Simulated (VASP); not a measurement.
## TiBr2 under changes of volume

One of the cells (25.175 Å³/atom); the others are scaled copies at fixed shape and fractional positions:

```
CELL_PARAMETERS angstrom
3.65303 0.00000 0.00000
-1.82652 3.16362 0.00000
0.00000 0.00000 6.53499
ATOMIC_POSITIONS crystal
Br 0.66667 0.33333 0.75000
Br 0.33333 0.66667 0.25000
Ti 0.00000 0.00000 0.00000
```

- Program: VASP 6.6.1
- Functional: PBE
- Potentials or basis: VASP PAW PBE potentials, release 64 (Br, Ti_sv)
- Cutoff: 520 eV
- k mesh: 8 × 8 × 4
- Occupations: fermi-dirac, width 0.05 eV
- Spin: no spin polarisation

```csv
volume (Å³/atom),energy over the lowest point (meV/atom),pressure (GPa),largest force (eV/Å)
23.200,8.66,2.8,0.370
23.694,2.35,1.4,0.200
24.187,0.00,0.2,0.043
25.175,5.53,-1.8,0.234
25.668,12.67,-2.7,0.356
26.162,?,?,?
```

Q: What does the run at 26.162 Å³/atom give?

A: Energy over the lowest point 22.31 meV/atom; pressure -3.5 GPa; largest force 0.470 eV/Å.

Worked out: A Birch-Murnaghan fit of order 3 (a polynomial in V^(-2/3)) to the other rows has its minimum at 24.26 Å³/atom with B0 = V·E''(V) = 55 GPa and B' = 4.6 at fixed shape and positions, which overstates the stiffness. It gives 22.34 meV/atom at 26.162 Å³/atom, against the run's 22.31, and -dE/dV = -3.5 GPa, against -3.5.

Energies are extrapolated to zero smearing.

Caveats: the cell's inner coordinates are idealised or old, which leaves forces on the atoms; this functional lacks dispersion, which binds the layers, so the pressure and a relaxed spacing across them are unreliable.

Run times: 6 timed runs behind this (PBE equation of state; inputs of 3 atoms) took 44 to 62 s of wall time each (median 48 s), on one MPI rank of Intel Xeon Platinum 8488C (Sapphire Rapids). Launch command: `mpirun -np 1 vasp_std > vasp.out`. The hosts were shared with other jobs.
